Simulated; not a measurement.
PtSe2 as a strained film

These are results of DFT PBEsol, scalar-relativistic, plane waves, PAW, not measurements. Settings: 420 eV cutoff, 18×18×12 k-mesh, Gaussian smearing of 0.10 eV, no spin polarisation.

Reference structure (relaxed):

```
CELL_PARAMETERS angstrom
3.75936 0.00000 0.00000
-1.87968 3.25570 0.00000
0.00000 0.00000 4.86856
ATOMIC_POSITIONS crystal
Pt 0.00000 0.00000 0.00000
Se 0.66667 0.33333 0.73937
Se 0.33333 0.66667 0.26063
```

The a-b plane is strained alike in both directions, as on a substrate, while c and the atoms relax within the symmetry that the strain leaves. Stress is positive in compression; energies are free energies at the smearing used, per atom. In a metal the modulus and the response of c depend on the k mesh and the smearing, and in simple metals such as Al they can be off by tens of per cent.

Spin–orbit coupling is left out, which can shift energies with elements as heavy as these.

```csv
strain (%),c (Å),σ in plane (GPa),ΔE (meV/atom)
-3.0,5.1620,5.68,22.29
-2.0,5.0408,3.93,10.07
-1.0,4.9449,2.03,2.59
+0.0,4.8686,0.02,0.00
+1.0,4.7941,-1.89,2.26
+2.0,4.7287,-3.78,9.24
+3.0,4.6671,-5.58,20.73
```

Task: Get the biaxial modulus twice, from the stresses and from the energies of the innermost pair.

Result: From stress: M = −Δσ/Δε = (2.03 − (-1.89)) / 0.020 = 196 GPa. Two in-plane directions each store σε/2, so the energy density is Mε²: M = (mean ΔE)/(V ε²) = 2.43 meV / (19.863 Å³ × 0.010²) × 0.16022 GPa Å³/meV = 196 GPa. The two agree.

Task: How well does Mε², with M from the stresses, predict the outermost points?

Result: 21.8 meV predicted against 22.3 computed at -3.0 %; 21.8 meV predicted against 20.7 computed at +3.0 %. The departures hold terms beyond second order and the noise of the energies.

Task: How does c respond, and up to what thickness can a film with 1 % or 2 % misfit stay coherent on a thick substrate?

Result: c answers with ε_c = −1.55 ε. In an isotropic solid that ratio is 2ν/(1 − ν), so ν = r/(2 + r) = 0.44. A film of thickness h stores Mε²h per area, 19.6 mJ/m² per nm at 1 %. The Matthews–Blakeslee balance for pure edge misfit dislocations, h = b/(8πf(1 + ν)) × (ln(h/b) + 1), with b taken as the in-plane vector a = 3.76 Å, solved by iteration, gives 3.3 nm at f = 1 % and 1.1 nm at 2 %. This is an isotropic estimate in which the moduli cancel; the real Burgers vector, glide system, anisotropy and slow kinetics can shift it by a factor of a few, mostly upward.

Wall-clock times with 3 atoms in the input, where recorded: PBEsol single point, 30 s on one thread of Arm Neoverse V1; PBEsol cell relaxation (6 runs), 4 to 6.3 min each on one thread of Arm Neoverse N1. Launch command: `dft run input.yaml --threads 1 --pin off --max-ram 2560MiB --backend cpu --events-out ev --progress --plain --runs-dir out`. This isn't a like-for-like benchmark. The hosts were shared, so the times are rough. The program was a development build.
